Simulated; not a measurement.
**Point defect: Si on an Al site in AlP**

These are results of DFT PBE, scalar-relativistic, plane waves, PAW, not measurements. (420 eV cutoff, 2×2×2 k-mesh, Gaussian smearing of 0.01 eV, collinear spin in charge 0 alone)

Host crystal, relaxed:

```
CELL_PARAMETERS angstrom
0.00000 2.75367 2.75367
2.75367 0.00000 2.75367
2.75367 2.75367 0.00000
ATOMIC_POSITIONS crystal
Al 0.00000 0.00000 0.00000
P 0.75000 0.75000 0.75000
```

Supercell of 16 atoms, rows in host cell vectors: 0 -2 2; 0 0 2; -2 0 2. Atoms relax at the host's cell, keeping the symmetry that the supercell leaves at the site. The cell is small, so energies carry finite-size errors of tenths of an eV. The host's Kohn–Sham gap is 1.63 eV. Atoms are taken from and returned to the elements' standard states. Charged cells are corrected for image charges with the computed static dielectric tensor (mean 10.4) and aligned with the host's potential at far atoms (alignment terms reach 0.08 eV; the program doubts the alignment in some charges, where it is up to 0.08 eV). No band-filling term is added, and the Fermi level counts from the host's valence band top.

Starting moments were lost in some runs.

Defect: Si on an Al site set at (0.000, 0.000, 0.000) of the host cell. Before relaxation its nearest neighbours are 4 P at 2.38 Å.

| charge | E_f at the valence band top (eV) | over the neutral state (eV) | moment (μB) | largest move (Å) | atoms near the site |
| --- | --- | --- | --- | --- | --- |
| +1 | 0.36 | -1.12 | 0.00 | 0.06 | 4 P at 2.33 Å |
| 0 | 1.48 | 0.00 | 0.00 | 0.04 | 4 P at 2.34 Å |
| -1 | 3.54 | 2.06 | 0.00 | 0.03 | 4 P at 2.35 Å |

Among the charges computed the stable one is +1 at the valence band top, changing to 0 at 1.12 eV. In charge -1 the extra carrier would gain by moving to a band edge of the host, so it isn't bound in the gap. In charge 0, -1 the cell has partly filled bands: a level of the defect may be part filled, the carrier may sit in the host's bands, or levels may cross between the k points, so transitions that involve it are doubtful.

Cost: 4 runs of about 1.1 core-minutes in all, on Arm Neoverse V1 (shared hosts).